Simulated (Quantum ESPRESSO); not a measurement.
# CrB2 (P6/mmm) in Quantum ESPRESSO: single point with PBE

Aim: the single point of CrB2 with PBE.

All numbers are computed with Quantum ESPRESSO 7.5; they aren't measurements. Logs are shortened: lines on timing, memory, paths and dates and some standing lists are left out, and cuts for length are marked.

**1. The crystal as given**

Symmetry: P6/mmm, No. 191, hexagonal system. Conventional cell: a = 2.970 Å, b = 2.970 Å, c = 3.070 Å, α = 90.00°, β = 90.00°, γ = 120.00°. Around Cr (site symmetry 6/mmm) lie 12 B at 2.30 Å. B (site symmetry -6m2) is surrounded by 3 B at 1.71 Å.

**2. Single point, PBE, collinear spin, ferromagnetic start**

pw.in reads:

```
&CONTROL
  calculation = 'scf'
  prefix = 'pwscf'
  outdir = './tmp'
  pseudo_dir = './pseudo'
  tprnfor = .true.
  tstress = .true.
  disk_io = 'nowf'
/
&SYSTEM
  ibrav = 0
  nat = 3
  ntyp = 2
  ecutwfc = 55
  ecutrho = 440
  nbnd = 19
  occupations = 'smearing'
  smearing = 'fd'
  degauss = 0.00367493
  nspin = 2
  starting_magnetization(1) = 0.3214
  starting_magnetization(2) = 0
/
&ELECTRONS
  conv_thr = 6d-10
  electron_maxstep = 120
  mixing_beta = 0.3
/
ATOMIC_SPECIES
Cr    51.9961 cr_pbe_v1.5.uspp.F.UPF
B     10.8100 b_pbe_v1.4.uspp.F.UPF
CELL_PARAMETERS angstrom
   2.9700000000    0.0000000000    0.0000000000
  -1.4850000000    2.5720954492    0.0000000000
   0.0000000000    0.0000000000    3.0700000000
ATOMIC_POSITIONS crystal
Cr     0.0000000000    0.0000000000    0.0000000000
B      0.6666666667    0.3333333333    0.5000000000
B      0.3333333333    0.6666666667    0.5000000000
K_POINTS automatic
10 10 9 0 0 0
```

Potentials or basis: SSSP 1.3 efficiency PBE.

Run with:

```console
OMP_NUM_THREADS=1 pw.x -in pw.in > pw.out
```

pw.out:

```text
This program is part of the open-source Quantum ESPRESSO suite
     for quantum simulation of materials; please cite
[... 9 lines left out ...]
     --------------------
     sticks:   dense  smooth     PW     G-vecs:    dense   smooth      PW
     Sum         955     475    151                24633     8697    1509

     Using Slab Decomposition

     bravais-lattice index     =            0
     lattice parameter (alat)  =       5.6125  a.u.
     unit-cell volume          =     158.2627 (a.u.)^3
     number of atoms/cell      =            3
     number of atomic types    =            2
     number of electrons       =        20.00
     number of Kohn-Sham states=           19
     kinetic-energy cutoff     =      55.0000  Ry
     charge density cutoff     =     440.0000  Ry
     scf convergence threshold =      6.0E-10
     mixing beta               =       0.3000
     number of iterations used =            8  plain     mixing
     Exchange-correlation=  SLA  PW   PBX  PBC
                           (   1   4   3   4   0   0   0)

     celldm(1)=   5.612487  celldm(2)=   0.000000  celldm(3)=   0.000000
     celldm(4)=   0.000000  celldm(5)=   0.000000  celldm(6)=   0.000000

     crystal axes: (cart. coord. in units of alat)
               a(1) = (   1.000000   0.000000   0.000000 )
               a(2) = (  -0.500000   0.866025   0.000000 )
               a(3) = (   0.000000   0.000000   1.033670 )

     reciprocal axes: (cart. coord. in units 2 pi/alat)
               b(1) = (  1.000000  0.577350 -0.000000 )
               b(2) = (  0.000000  1.154701  0.000000 )
               b(3) = (  0.000000 -0.000000  0.967427 )

     PseudoPot. # 1 for Cr read from file:
     cr_pbe_v1.5.uspp.F.UPF
     Pseudo is Ultrasoft + core correction, Zval = 14.0
     Generated by new atomic code, or converted to UPF format
     Using radial grid of  857 points,  6 beta functions with:
                l(1) =   0
                l(2) =   0
                l(3) =   1
                l(4) =   1
                l(5) =   2
                l(6) =   2
     Q(r) pseudized with  8 coefficients,  rinner =    0.950   0.950   0.950
                                                       0.950   0.950

     PseudoPot. # 2 for B  read from file:
     b_pbe_v1.4.uspp.F.UPF
     Pseudo is Ultrasoft + core correction, Zval =  3.0
     Generated by new atomic code, or converted to UPF format
     Using radial grid of  781 points,  4 beta functions with:
                l(1) =   0
                l(2) =   0
                l(3) =   1
                l(4) =   1
     Q(r) pseudized with  8 coefficients,  rinner =    1.100   1.100   1.100

     atomic species   valence    mass     pseudopotential
     Cr               14.00    51.99610     Cr( 1.00)
     B                 3.00    10.81000     B ( 1.00)

     Starting magnetic structure
     atomic species   magnetization
     Cr              0.321
     B               0.000

     24 Sym. Ops., with inversion, found

   Cartesian axes

     site n.     atom                  positions (alat units)
         1        Cr     tau(   1) = (   0.0000000   0.0000000   0.0000000  )
         2        B      tau(   2) = (   0.5000000   0.2886751   0.5168350  )
         3        B      tau(   3) = (  -0.0000000   0.5773503   0.5168350  )

     number of k points=    70  Fermi-Dirac smearing, width (Ry)=  0.0037
                       cart. coord. in units 2pi/alat
        k(    1) = (   0.0000000   0.0000000   0.0000000), wk =   0.0011111
        k(    2) = (   0.0000000   0.0000000   0.1074919), wk =   0.0022222
        k(    3) = (   0.0000000   0.0000000   0.2149837), wk =   0.0022222
        k(    4) = (   0.0000000   0.0000000   0.3224756), wk =   0.0022222
        k(    5) = (   0.0000000   0.0000000   0.4299674), wk =   0.0022222
        k(    6) = (   0.0000000   0.1154701   0.0000000), wk =   0.0066667
[... 62 lines left out ...]
        k(   69) = (   0.3000000   0.5196152   0.3224756), wk =   0.0133333
        k(   70) = (   0.3000000   0.5196152   0.4299674), wk =   0.0133333

     Dense  grid:    24633 G-vectors     FFT dimensions: (  40,  40,  40)

     Smooth grid:     8697 G-vectors     FFT dimensions: (  27,  27,  27)

     Check: negative core charge=   -0.000005
     Generating pointlists ...
     new r_m :   0.3196 (alat units)  1.7940 (a.u.) for type    1
     new r_m :   0.2382 (alat units)  1.3367 (a.u.) for type    2

     Initial potential from superposition of free atoms

     starting charge      18.9994, renormalised to      20.0000

     negative rho (up, down):  5.374E-04 2.722E-04
     Starting wfcs are   18 randomized atomic wfcs +    1 random wfcs

     Self-consistent Calculation

     iteration #  1     ecut=    55.00 Ry     beta= 0.30
     Davidson diagonalization with overlap
     ethr =  1.00E-02,  avg # of iterations =  5.0

     negative rho (up, down):  5.519E-04 7.150E-04

     total energy              =    -187.31047590 Ry
     estimated scf accuracy    <       3.78275445 Ry

     total magnetization       =     1.16 Bohr mag/cell
     absolute magnetization    =     1.30 Bohr mag/cell

     iteration #  2     ecut=    55.00 Ry     beta= 0.30
     Davidson diagonalization with overlap
     ethr =  1.00E-02,  avg # of iterations =  2.1

     negative rho (up, down):  3.649E-04 8.232E-04

     total energy              =    -188.09947513 Ry
     estimated scf accuracy    <       1.37982249 Ry

     total magnetization       =     2.20 Bohr mag/cell
     absolute magnetization    =     2.75 Bohr mag/cell

     iteration #  3     ecut=    55.00 Ry     beta= 0.30
     Davidson diagonalization with overlap
     ethr =  6.90E-03,  avg # of iterations =  1.0

     negative rho (up, down):  8.989E-05 2.290E-03

     total energy              =    -188.33704850 Ry
     estimated scf accuracy    <       0.06090437 Ry

     total magnetization       =     2.04 Bohr mag/cell
     absolute magnetization    =     2.34 Bohr mag/cell

     iteration #  4     ecut=    55.00 Ry     beta= 0.30
     Davidson diagonalization with overlap
     ethr =  3.05E-04,  avg # of iterations =  2.2

     negative rho (up, down):  0.000E+00 2.999E-03

     total energy              =    -188.35099119 Ry
     estimated scf accuracy    <       0.02274705 Ry

     total magnetization       =     1.91 Bohr mag/cell
     absolute magnetization    =     2.24 Bohr mag/cell

     iteration #  5     ecut=    55.00 Ry     beta= 0.30
     Davidson diagonalization with overlap
     ethr =  1.14E-04,  avg # of iterations =  1.5

     negative rho (up, down):  0.000E+00 2.879E-03

     total energy              =    -188.35435780 Ry
     estimated scf accuracy    <       0.00200828 Ry

     total magnetization       =     1.74 Bohr mag/cell
     absolute magnetization    =     2.00 Bohr mag/cell

     iteration #  6     ecut=    55.00 Ry     beta= 0.30
     Davidson diagonalization with overlap
     ethr =  1.00E-05,  avg # of iterations =  3.0

     negative rho (up, down):  3.870E-06 2.365E-03

     total energy              =    -188.35488446 Ry
     estimated scf accuracy    <       0.00173322 Ry

     total magnetization       =     1.70 Bohr mag/cell
     absolute magnetization    =     1.94 Bohr mag/cell

     iteration #  7     ecut=    55.00 Ry     beta= 0.30
     Davidson diagonalization with overlap
     ethr =  8.67E-06,  avg # of iterations =  1.2

     negative rho (up, down):  3.609E-05 2.135E-03

     total energy              =    -188.35572281 Ry
     estimated scf accuracy    <       0.00044612 Ry

     total magnetization       =     1.58 Bohr mag/cell
     absolute magnetization    =     1.77 Bohr mag/cell

     iteration #  8     ecut=    55.00 Ry     beta= 0.30
     Davidson diagonalization with overlap
     ethr =  2.23E-06,  avg # of iterations =  1.6

     negative rho (up, down):  8.285E-05 1.791E-03

     total energy              =    -188.35586981 Ry
     estimated scf accuracy    <       0.00016678 Ry

     total magnetization       =     1.51 Bohr mag/cell
     absolute magnetization    =     1.68 Bohr mag/cell

     iteration #  9     ecut=    55.00 Ry     beta= 0.30
     Davidson diagonalization with overlap
     ethr =  8.34E-07,  avg # of iterations =  2.0

     negative rho (up, down):  6.789E-05 1.924E-03

     total energy              =    -188.35596252 Ry
     estimated scf accuracy    <       0.00005084 Ry

     total magnetization       =     1.40 Bohr mag/cell
     absolute magnetization    =     1.55 Bohr mag/cell

     iteration # 10     ecut=    55.00 Ry     beta= 0.30
     Davidson diagonalization with overlap
     ethr =  2.54E-07,  avg # of iterations =  1.6
[... 25 lines left out ...]
     negative rho (up, down):  1.172E-04 1.491E-03

     total energy              =    -188.35640494 Ry
     estimated scf accuracy    <       0.00000316 Ry

     total magnetization       =     1.33 Bohr mag/cell
     absolute magnetization    =     1.44 Bohr mag/cell

     iteration # 13     ecut=    55.00 Ry     beta= 0.30
     Davidson diagonalization with overlap
     ethr =  1.58E-08,  avg # of iterations =  2.1

     negative rho (up, down):  1.165E-04 1.496E-03

     total energy              =    -188.35642208 Ry
     estimated scf accuracy    <       0.00000083 Ry

     total magnetization       =     1.30 Bohr mag/cell
     absolute magnetization    =     1.41 Bohr mag/cell

     iteration # 14     ecut=    55.00 Ry     beta= 0.30
     Davidson diagonalization with overlap
     ethr =  4.17E-09,  avg # of iterations =  1.5

     negative rho (up, down):  1.177E-04 1.484E-03

     total energy              =    -188.35642142 Ry
     estimated scf accuracy    <       0.00000011 Ry

     total magnetization       =     1.31 Bohr mag/cell
     absolute magnetization    =     1.41 Bohr mag/cell

     iteration # 15     ecut=    55.00 Ry     beta= 0.30
     Davidson diagonalization with overlap
     ethr =  5.43E-10,  avg # of iterations =  2.3

     negative rho (up, down):  1.177E-04 1.485E-03

     total energy              =    -188.35642249 Ry
     estimated scf accuracy    <       0.00000004 Ry

     total magnetization       =     1.30 Bohr mag/cell
     absolute magnetization    =     1.41 Bohr mag/cell

     iteration # 16     ecut=    55.00 Ry     beta= 0.30
     Davidson diagonalization with overlap
     ethr =  1.90E-10,  avg # of iterations =  1.9

     negative rho (up, down):  1.176E-04 1.486E-03

     total energy              =    -188.35642254 Ry
     estimated scf accuracy    <       0.00000001 Ry

     total magnetization       =     1.30 Bohr mag/cell
     absolute magnetization    =     1.41 Bohr mag/cell

     iteration # 17     ecut=    55.00 Ry     beta= 0.30
     Davidson diagonalization with overlap
     ethr =  6.40E-11,  avg # of iterations =  1.4

     negative rho (up, down):  1.175E-04 1.487E-03

     total energy              =    -188.35642254 Ry
     estimated scf accuracy    <          2.3E-09 Ry

     total magnetization       =     1.30 Bohr mag/cell
     absolute magnetization    =     1.41 Bohr mag/cell

     iteration # 18     ecut=    55.00 Ry     beta= 0.30
     Davidson diagonalization with overlap
     ethr =  1.17E-11,  avg # of iterations =  1.6

     negative rho (up, down):  1.175E-04 1.487E-03

     Magnetic moment per site  (integrated on atomic sphere of radius R)
     atom   1 (R=0.320)  charge= 11.8112  magn=  1.2406
     atom   2 (R=0.238)  charge=  1.3342  magn= -0.0153
     atom   3 (R=0.238)  charge=  1.3342  magn= -0.0153

     End of self-consistent calculation

     Number of k-points >= 100: set verbosity='high' to print the bands.

     the Fermi energy is    16.4768 ev

!    total energy              =    -188.35642254 Ry
     estimated scf accuracy    <          3.6E-10 Ry
     smearing contrib. (-TS)   =      -0.00118467 Ry
     internal energy E=F+TS    =    -188.35523788 Ry

     The total energy is F=E-TS. E is the sum of the following terms:
     one-electron contribution =     -69.31190959 Ry
     hartree contribution      =      45.93194088 Ry
     xc contribution           =     -28.60928518 Ry
     ewald contribution        =    -136.36598398 Ry

     total magnetization       =     1.30 Bohr mag/cell
     absolute magnetization    =     1.41 Bohr mag/cell

     convergence has been achieved in  18 iterations

     negative rho (up, down):  1.175E-04 1.487E-03

     Forces acting on atoms (cartesian axes, Ry/au):

     atom    1 type  1   force =     0.00000000    0.00000000   -0.00000000
     atom    2 type  2   force =    -0.00000000   -0.00000000    0.00000000
     atom    3 type  2   force =     0.00000000    0.00000000    0.00000000

     Total force =     0.000000     Total SCF correction =     0.000000

     Computing stress (Cartesian axis) and pressure

     negative rho (up, down):  1.175E-04 1.487E-03
          total   stress  (Ry/bohr**3)                   (kbar)     P=      -43.19
  -0.00023434  -0.00000000   0.00000000          -34.47       -0.00        0.00
  -0.00000000  -0.00023434   0.00000000           -0.00      -34.47        0.00
   0.00000000   0.00000000  -0.00041218            0.00        0.00      -60.63

=------------------------------------------------------------------------------=
   JOB DONE.
=------------------------------------------------------------------------------=
```

Run time: 84 s. Hardware: 1 thread of Arm Neoverse V1, shared host; peak memory 0.17 GiB.

What came out:

```
Free energy                                           : -2562.7197 eV
Pressure                                              : -4.3 GPa
Band gap on the k mesh                                : none (metal or under the smearing width)
Net moment                                            : 1.30 μB per cell
Absolute moment                                       : 1.41 μB per cell
Site moments                                          : Cr +1.24; B -0.02 μB
Valence electrons inside the program's atomic spheres : Cr 11.81; B 1.33
```

Levels at points of the mesh, in eV from the Fermi level:
Spin up:
```csv
k point,band 9,band 10,band 11,band 12,band 13,band 14
"(0.00, 0.00, 0.00)",-2.78,-0.49,-0.49,2.06,2.06,5.24
"(0.00, -0.50, 0.00)",-3.79,-0.86,-0.07,0.40,3.40,5.66
```
Spin down:
```csv
k point,band 7,band 8,band 9,band 10,band 11,band 12
"(0.00, 0.00, 0.00)",-3.38,-2.77,-2.44,0.50,0.50,2.79
"(0.00, -0.50, 0.00)",-4.06,-3.64,-2.78,0.09,1.22,1.97
```

Caveat: the moment fell far below its start of 4.5 μB, so a state of higher moment may lie lower in energy; a cell with one magnetic atom can't hold antiferromagnetic order, which such compounds often take.
